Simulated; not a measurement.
The system is WO3.

```
CELL_PARAMETERS angstrom
7.29800 0.00000 0.00000
-3.64900 6.32025 0.00000
0.00000 0.00000 3.89900
ATOMIC_POSITIONS crystal
W 0.00000 0.50000 0.00000
W 0.50000 0.50000 0.00000
W 0.50000 0.00000 0.00000
O 0.42400 0.21200 0.00000
O 0.21200 0.78800 0.00000
O 0.78800 0.57600 0.00000
O 0.57600 0.78800 0.00000
O 0.78800 0.21200 0.00000
O 0.21200 0.42400 0.00000
O 0.00000 0.50000 0.50000
O 0.50000 0.50000 0.50000
O 0.50000 0.00000 0.50000
```

* Program: an electronic-structure code
* Task: relaxation of cell and atoms
* Functional: PBEsol
* Potentials or basis: built-in PAW
* Cutoff: 420 eV (not typed: the program's choice for these potentials)
* k mesh: 3 × 3 × 5
* Occupations: fermi-dirac, width 0.05 eV
* Spin: no spin polarisation
* Hubbard terms: W d U = 3 eV

At the start: volume 14.99 Å³/atom.

**Question.** How do energy, volume and symmetry change on relaxing?

**Answer.** It ends after 7 steps; space group P6/mmm (No. 191, to 0.05 Å).

Step by step:
| step | energy change (eV) | largest force (eV/Å) | volume (Å³) |
| --- | --- | --- | --- |
| 1 | 0.0000 | 0.1129 | 179.84 |
| 2 | -0.2699 | 0.0563 | 179.65 |
| 3 | -0.2705 | 0.0038 | 179.75 |
| 4 | -0.2706 | 0.0000 | 179.72 |
| 5 | -0.2744 | 0.0001 | 179.72 |
| 6 | -0.2743 | 0.0002 | 179.76 |
| 7 | -0.2744 | 0.0002 | 179.76 |

Final structure:
```
W O
1.0
     7.39051    0.00000    0.00000
    -3.69526    6.40037    0.00000
     0.00000    0.00000    3.80032
W O
3 9
Direct
  0.00000 0.50000 0.00000
  0.50000 0.50000 0.00000
  0.50000 0.00000 0.00000
  0.42894 0.21447 0.00000
  0.21447 0.78553 0.00000
  0.78553 0.57106 0.00000
  0.57106 0.78553 0.00000
  0.78553 0.21447 0.00000
  0.21447 0.42894 0.00000
  0.00000 0.50000 0.50000
  0.50000 0.50000 0.50000
  0.50000 0.00000 0.50000
```

Caveat: the plane-wave basis is chosen anew once the cell has moved, so the energies of steps on either side of that aren't comparable; the pressure holds a Pulay correction of +0.6 GPa for the finite cutoff; the PAW data sets come from PBE, with cores solved anew for the run's functional, which leaves a small shift of forces and pressure.

Run time: a run of the PBEsol+U cell relaxation behind this (12 atoms in its input) took 27 s (wall time) on 4 threads of AMD EPYC 7R43 (Zen 3), with a peak memory of 0.67 GiB. Launch command: `dft run input.yaml --threads 4 --pin off --max-ram 11264MiB --backend cpu --events-out ev --progress --plain --runs-dir out`. The host was shared with other jobs. The program was a development build.
